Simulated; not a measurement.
Several faces are cut from this relaxed crystal of TiAu:

```
CELL_PARAMETERS angstrom
4.69435 0.00000 0.00000
0.00000 2.90605 0.00000
0.00000 0.00000 4.97093
ATOMIC_POSITIONS crystal
Au 0.25000 0.50000 0.31685
Au 0.75000 0.50000 0.68315
Ti 0.25000 0.00000 0.81067
Ti 0.75000 0.00000 0.18933
```

Miller indices refer to the conventional cell, a = 4.694 Å, b = 2.906 Å, c = 4.971 Å, α = 90.00°, β = 90.00°, γ = 90.00°.

These are results of DFT PBE, scalar-relativistic, plane waves, PAW, not measurements. Cutoff 420 eV, Γ-centred meshes, Gaussian smearing of 0.10 eV, no spin polarisation.

All atoms of each slab relax at the bulk's in-plane cell, with a dipole correction; γ is the mean of a slab's two faces. Bonds are neighbours within 10 % of the shortest distances in the bulk.

Task: Order these faces by relaxed surface energy, lowest first.
A. (001), ending in Ti (12 planes)
B. (100), ending in TiAu (7 planes)

Result: B (1.51 J/m²), A (1.58 J/m²).

Task: What are the details?

Result: 
| face | planes | thickness (Å) | area (Å²) | cut bonds per Å² | γ as cut (J/m²) | γ relaxed (J/m²) | work function, top (eV) |
| --- | --- | --- | --- | --- | --- | --- | --- |
| (001), ending in Ti | 12 | 13.0 | 13.64 | 0.440 | 1.65 | 1.58 | 3.63 |
| (100), ending in TiAu | 7 | 14.1 | 14.45 | 0.415 | 1.54 | 1.51 | 4.41 |

Faces whose slabs rebuild by over 0.8 Å, distort in their middle or lose their symmetry through the k mesh, and polar cuts of insulators, are left out. Of the terminations computed for a plane the cheapest is shown.

The slabs are thin, so differences under about 0.05 J/m² or 0.1 eV aren't settled, and faces are 1×1 cells, without the reconstructions that some real ones have. Spin-orbit coupling is left out, which matters for the bands of heavy elements.

The order follows the density of bonds that each cut crosses: the fewer, the cheaper the face.

The (100) face is the cheaper one, but only narrowly, and relaxation doesn't change the order. Both cuts sever the same number of bonds per surface cell, so the lower bond density of (100) comes entirely from its larger cell area. The kind of bond differs too: both cuts break Ti–Au contacts, but (001) otherwise breaks only Ti–Ti contacts, whereas (100) breaks Ti–Ti and Au–Au. Since Ti bonds through a partly filled d shell and the d shell of Au is nearly full, this probably also raises the cost of (001). Two faces can't separate the two effects.

The work functions differ more clearly, 3.63 against 4.41 eV. On (001), electropositive Ti lies outside Au, and charge transfer towards Au gives a dipole that lowers the barrier for electrons. On (100) both elements share the outer plane, so this dipole largely vanishes. The (001) value even lies below that of elemental Ti, which suggests a dipole effect rather than simple averaging. Oxygen, which binds strongly to Ti, could reverse the energy order.

Wall-clock times, where recorded: PBE single point (4 runs, 4 to 14 atoms), 4.6 to 89 s each; PBE cell relaxation (2 runs, 4 atoms), 59 s to 2 min each; PBE relaxation (2 runs, 12 to 14 atoms), 5.8 to 7.3 min each. They ran on 4 threads of Arm Neoverse N1 or Arm Neoverse V1. Launch command: `dft run input.yaml --threads 4 --pin off --max-ram 10240MiB --backend cpu --events-out ev --progress --plain --runs-dir out`. This isn't a like-for-like benchmark. The hosts were shared, so the times are rough. The program was a development build.
